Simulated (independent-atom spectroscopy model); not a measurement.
RbSmO₂: electron backscattering and penetration

Material: RbSmO₂, density 6.098 g/cm³ (from a cell in the Crystallography Open Database). Monte Carlo simulation with 6000 electron tracks, free-atom Dirac elastic cross sections and the Joy-Luo stopping power; no straggling, secondaries or channelling.

Beam tilt 45° from the normal.

| beam (keV) | backscatter coefficient | mean exit energy / beam energy | depth holding 99 % of tracks (nm) | median deposition depth (nm) | radius holding 90 % of exits (nm) |
| --- | --- | --- | --- | --- | --- |
| 20 | 0.46 | 0.77 | 1500 | 400 | 840 |
| 25 | 0.48 | 0.77 | 2100 | 580 | 1200 |
| 50 | 0.49 | 0.77 | 6600 | 1900 | 3800 |

Run: 2.6 s of CPU time on 1 thread of Intel(R) Xeon(R) Processor @ 2.60GHz (shared host), peak memory 0.87 GiB.
